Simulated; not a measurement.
Li2FeS2:

```
Fe S Li
1.0
     3.80559    0.00000    0.00000
    -1.90279    3.29573    0.00000
     0.00000    0.00000    6.08492
Fe S Li
1 2 2
Direct
  0.00000 0.00000 0.00000
  0.66667 0.33333 0.22407
  0.33333 0.66667 0.77593
  0.66667 0.33333 0.64084
  0.33333 0.66667 0.35916
```

The cell comes from a database or a generator and needn't be the stable form of this composition.

```yaml
Program: an electronic-structure code
Task: single point
Functional: PBEsol
Potentials_or_basis: built-in PAW
Cutoff: "420 eV (not typed: the program's choice for these potentials)"
k_mesh: 8 × 8 × 5
Occupations: fermi-dirac, width 0.05 eV
Spin: collinear spin, ferromagnetic start
Starting_moments: "[3.0, 0.0, 0.0, 0.0, 0.0] μB"
```

On this cell: pressure -2.9 GPa; largest force 0.185 eV/Å; net moment 4.00 μB per cell; site moments Fe +3.42; S +0.15; Li +0.02 μB; band gap on the k mesh none (metal or under the smearing width).

The same run follows on a disturbed copy (atoms moved at random, drawn with an rms of 0.05 Å):

```
Fe S Li
1.0
     3.80559    0.00000    0.00000
    -1.90279    3.29573    0.00000
     0.00000    0.00000    6.08492
Fe S Li
1 2 2
Direct
  0.99829 0.00085 0.99495
  0.66291 0.32781 0.21885
  0.33315 0.67527 0.77742
  0.65331 0.31857 0.65147
  0.35432 0.66349 0.35498
```

Q: What changes?

A: The energy (extrapolated to zero smearing) moves by +6.3 meV/atom; pressure -2.4 GPa; largest force 0.361 eV/Å; net moment 4.00 μB per cell; site moments Fe +3.40; S +0.15, +0.14; Li +0.02 μB; band gap on the k mesh none (metal or under the smearing width).

Forces in eV/Å, atoms in the order of the input:
```
Fe   0.009 -0.005  0.153
S    0.229  0.015 -0.069
S    0.028 -0.322  0.048
Li   0.052  0.295 -0.200
Li  -0.318  0.017  0.068
```

Stress tensor (GPa, compression positive):
```
-3.35 -0.64 -0.30
-0.64 -1.86 -0.30
-0.30 -0.30 -1.97
```

Caveats: a cell with one magnetic atom can't hold antiferromagnetic order, which such compounds often take; the PAW data sets come from PBE, with cores solved anew for the run's functional, which leaves a small shift of forces and pressure.

Time and hardware: of two timed runs behind this (PBEsol single point; inputs of 5 atoms), the shorter took 7.1 s of wall time and the longer 44 s, on 2 threads of Arm Neoverse V2. Launch command: `dft run input.yaml --threads 2 --pin off --max-ram 5632MiB --backend cpu --events-out ev --progress --plain --runs-dir out`. The hosts were shared, and the program was a development build.
